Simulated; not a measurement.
**TiBr₃ (P-1)**

All numbers are calculated (r²SCAN+U, U_eff = 2.0 eV (Dudarev form) on Ti d, fully localised double counting, collinear spin, scalar-relativistic, 500 eV, PAW set soft_2 (made for PBE), 4×4×3 mesh, Gaussian smearing of 0.05 eV) with a plane-wave PAW code.

```yaml
crystal:
  lattice:
    - [6.42400, 0.00000, 0.00000]
    - [3.20732, 5.58220, 0.00000]
    - [3.19360, 1.85874, 6.22139]
  atoms:
    - { symbol: Ti, position: [0.33700, 0.82550, 0.99860] }
    - { symbol: Ti, position: [0.66300, 0.17450, 0.00140] }
    - { symbol: Br, position: [0.08110, 0.92360, 0.75830] }
    - { symbol: Br, position: [0.91890, 0.07640, 0.24170] }
    - { symbol: Br, position: [0.26160, 0.41970, 0.24320] }
    - { symbol: Br, position: [0.73840, 0.58030, 0.75680] }
    - { symbol: Br, position: [0.57580, 0.76320, 0.24170] }
    - { symbol: Br, position: [0.42420, 0.23680, 0.75830] }
```

The structure is that of a cell as deposited in COD, unrelaxed.

Cell and atoms stay fixed. Atoms count from 1 in the text and from 0 in parts of the program's output.

Two runs on this cell converged from different starts. The ends of their outputs, energies left out (λ are the eigenvalues of a shell's occupation matrix):

Run A:

```
Magnetization: 2.0000 μB (34.0000 up, 32.0000 down)
Absolute magnetization: 2.3397 μB (∫|ρ↑−ρ↓|, with the PAW one-centre terms)
Per-site moments (μB) at R_I (Å): [(0.89510, 1.06002), (0.89590, 1.06002), (-0.01891, 1.06304), (-0.02046, 1.06304), (-0.01018, 1.06002), (-0.01569, 1.06002), (-0.02135, 1.07193), (-0.01732, 1.07193)]
Fermi energy:    4.729622 eV
--- Forces (eV/Å), atoms counted from 1 ---
  atom   1  Ti     0.08091117     0.21084185     0.03690218
  atom   2  Ti    -0.01384036    -0.20864217    -0.05465588
  atom   3  Br     0.13143407     0.00083636     0.08626374
  atom   4  Br    -0.12513595    -0.05136548    -0.07690323
  atom   5  Br     0.01375917     0.00482538     0.03631836
  atom   6  Br    -0.08672237    -0.00989355    -0.02924076
  atom   7  Br    -0.20614050     0.02726043    -0.10156167
  atom   8  Br     0.20572412     0.02617340     0.10284832
--- Stress (GPa, compression-positive) ---
        0.695382      -0.003853      -0.641598
       -0.003879       2.298264      -0.033868
       -0.641609      -0.033856       0.692926
  P = ⅓ Tr σ = 1.2289 GPa (12.289 kbar)
--- Löwdin populations: 8 sites ---
  site symbol       q [e]    m [muB]
     0     Ti     11.0055     1.0648
     1     Ti     11.0058     1.0659
     2     Br      7.2876    -0.0272
     3     Br      7.2839    -0.0298
     4     Br      7.2698    -0.0166
     5     Br      7.2590    -0.0253
     6     Br      7.2893    -0.0304
     7     Br      7.2970    -0.0241
--- Occupation matrices: 2 shells (run DFT+U table (all-electron-ortho-atomic); ε = 1.52e-2) ---
  Ti0 d_3D up     Tr n = 1.7406  λ = 0.097 0.102 0.244 0.308 0.989
  Ti0 d_3D dn     Tr n = 0.6897  λ = 0.059 0.078 0.082 0.227 0.244
  Ti1 d_3D up     Tr n = 1.7412  λ = 0.098 0.101 0.246 0.307 0.990
  Ti1 d_3D dn     Tr n = 0.6893  λ = 0.058 0.078 0.082 0.228 0.243
```

Run B:

```
Magnetization: 2.0000 μB (34.0000 up, 32.0000 down)
Absolute magnetization: 2.3232 μB (∫|ρ↑−ρ↓|, with the PAW one-centre terms)
Per-site moments (μB) at R_I (Å): [(0.89238, 1.06002), (0.89238, 1.06002), (-0.01526, 1.06304), (-0.01526, 1.06304), (-0.01625, 1.06002), (-0.01625, 1.06002), (-0.01728, 1.07193), (-0.01728, 1.07193)]
Fermi energy:    4.716698 eV
--- Forces (eV/Å), atoms counted from 1 ---
  atom   1  Ti    -0.02460345     0.63714180     0.07162755
  atom   2  Ti     0.02460345    -0.63714180    -0.07162755
  atom   3  Br    -0.13652448     0.19082579     0.07001042
  atom   4  Br     0.13652448    -0.19082579    -0.07001042
  atom   5  Br    -0.05409014     0.09051009     0.07840651
  atom   6  Br     0.05409014    -0.09051009    -0.07840651
  atom   7  Br     0.12819597     0.19715589    -0.11751715
  atom   8  Br    -0.12819597    -0.19715589     0.11751715
--- Stress (GPa, compression-positive) ---
        1.968936      -0.218698       0.501639
       -0.218894       0.970448       0.231615
        0.501637       0.231763       0.781682
  P = ⅓ Tr σ = 1.2404 GPa (12.404 kbar)
--- Löwdin populations: 8 sites ---
  site symbol       q [e]    m [muB]
     0     Ti     11.0029     1.0593
     1     Ti     11.0029     1.0593
     2     Br      7.2917    -0.0223
     3     Br      7.2917    -0.0223
     4     Br      7.2594    -0.0236
     5     Br      7.2594    -0.0236
     6     Br      7.2943    -0.0248
     7     Br      7.2943    -0.0248
--- Occupation matrices: 2 shells (run DFT+U table (all-electron-ortho-atomic); ε = 1.66e-2) ---
  Ti0 d_3D up     Tr n = 1.7365  λ = 0.094 0.097 0.258 0.297 0.990
  Ti0 d_3D dn     Tr n = 0.6910  λ = 0.061 0.077 0.081 0.233 0.239
  Ti1 d_3D up     Tr n = 1.7365  λ = 0.094 0.097 0.258 0.297 0.990
  Ti1 d_3D dn     Tr n = 0.6910  λ = 0.061 0.077 0.081 0.233 0.239
```

Q: Which run lies higher in energy, by how much, and why?

A: Run B, by 5.8 meV/atom. Run B has a gap of 1.38 eV and a whole-number cell moment of 2 μB, as a collinear insulator must have; run A has a gap of 1.73 eV and a whole-number cell moment of 2 μB, as a collinear insulator must have. Run B kept 2 symmetry operations, run A 1. Both fill the same number of orbitals in each spin with the same magnetic order, so they differ in which orbitals are filled. With J = 0 the Hubbard energy is (U/2) Σ λ(1 − λ), a penalty on fractional natural occupations. The sums Σ λ(1 − λ) over the cell's shells are 2.30 for run A and 2.29 for run B, which at U/2 = 1.00 eV give 2.299 and 2.293 eV per cell. The two differ by 0.006 eV, within U times the program's tolerance on the occupations (0.02), so the energy difference isn't parted into terms.

No start opposed the Ti moments among themselves, so such orders weren't tried.

In the lower state the fixed cell carries a pressure of 1.2 GPa (the cell is smaller than this level of theory would relax to) and forces up to 0.23 eV/Å; relaxing would change energies and could change the order of close states.

Run B started from: random orbitals: single harmonics, high spin, moments Ti1 1.00; Ti2 1.00 μB, occupations held for 5 iterations. Run A started from: random orbitals: random mixtures, high spin, moments Ti1 1.00; Ti2 1.00 μB, occupations held for 12 iterations. At this level the cell was started in 11 ways, of which 1 didn't converge. Run A holds the lowest state found for this cell, which doesn't make it the ground state. U is one value of a scan, not fitted to this compound, so the states needn't resemble the real material's. A gap on the mesh alone may shrink between mesh points.

Run times: 10 timed runs behind this (inputs of 8 atoms) needed 20 s to 4.5 min of wall time each (median 3.1 min), on 8 threads of Arm Neoverse V2. Launch command: `dft run input.yaml --threads 8 --pin off --max-ram 12288MiB --backend cpu --events-out ev --progress --plain --runs-dir out`. The hosts were shared, and the program was a development build.
